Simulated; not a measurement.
# K3Sb, one structure, two calculations

Cell: a COD entry, atoms as given.

Space group P6_3/mmc (No. 194); a = 6.0250, c = 10.6930 Å, γ = 120.00°.

| site | Wyckoff | site symmetry | x | y | z |
| --- | --- | --- | --- | --- | --- |
| K1 | 2b | -6m2 | 0.0000 | 0.0000 | 0.2500 |
| K3 | 4f | 3m. | 0.3333 | 0.6667 | 0.5830 |
| Sb | 2c | -6m2 | 0.3333 | 0.6667 | 0.2500 |

One atom of each set is listed.

First run. All values are calculated (DFT, PBE, plane waves and PAW, scalar-relativistic, 420 eV cutoff, Γ-centred 7×7×3 k-points, Fermi–Dirac smearing 0.01 eV), not measured.

```
site  V_zz (10²¹ V/m²)     η
  K1              3.76  0.00
  K3             -1.12  0.00
  Sb              2.81  0.00
```

Second run. The same atoms and settings, except that the functional is r2SCAN and the cutoff is 500 eV.

**Question.** What does the second run give?

**Answer.** 

```csv
site,V_zz,η,change of V_zz
K1,4.04,0.00,+0.28
K3,-1.21,0.00,-0.09
Sb,2.99,0.00,+0.18
```

The largest change of V_zz is on K1, from 3.76 to 4.04. In per cent, |V_zz| changes by +7 to +8 on K, +6 on Sb (all sites that start above 0.5).

Without spin–orbit coupling (the program notes it for Sb) the gradients can shift by some per cent, and by up to a factor of two, as the program warns. With these PAW files V_zz is typically within 2 to 3 % of all-electron values, but misses above 10 % occur on Sb.
For the first run: With a gap of 0.5 eV on this mesh, the gradients can still move by some per cent as the k-mesh gets denser.

Of two timed runs behind this (inputs of 8 atoms), the shorter took 19 s of wall time and the longer 41 s, on one thread of Arm Neoverse V2. Launch command: `dft run input.yaml --threads 1 --pin off --max-ram 3072MiB --backend cpu --events-out ev --progress --plain --runs-dir out`. The hosts were shared with other jobs. The program was a development build.
